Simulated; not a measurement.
Space group P4/mmm (No. 123). a = 4.190 Å, b = 4.190 Å, c = 5.696 Å, α = 90.00°, β = 90.00°, γ = 90.00°
```
atom site symmetry x y z
  Na    1a     4/mmm  0.0000  0.0000  0.0000
  Sb    1d     4/mmm  0.5000  0.5000  0.5000
  Se    1b     4/mmm  0.0000  0.0000  0.5000
  Se    1c     4/mmm  0.5000  0.5000  0.0000
```

Equation of state of this NaSbSe₂ structure (not necessarily the ground state), with shape and atoms relaxed at each volume where symmetry leaves them free. It has no gap at any of these volumes. Level of theory: DFT PBE, scalar-relativistic, plane waves, PAW.

Cutoff 420 eV; k points 10×10×8 on the computed 4-atom cell (Γ-centred); Gaussian smearing, width 0.10 eV; no spin polarisation.

```csv
V (Å³/atom),E − E(largest V) (meV/atom),P (GPa)
21.997,37.55,8.29
22.747,5.06,5.66
23.497,-16.12,3.44
24.247,-27.76,1.58
24.997,-31.34,0.00
25.747,-28.14,-1.33
26.497,-19.22,-2.45
27.497,0.00,-3.66
```

Question: Fit a third-order Birch–Murnaghan equation to E(V).

Answer: V0 = 25.00 Å³/atom, B0 = 48 GPa, B0' = 4.7.

Spin-orbit coupling is left out, which matters for the bands of heavy elements.

Cost: 8 runs of about 3.9 core-minutes in all, on Intel Xeon 6975P-C (Granite Rapids) (shared hosts).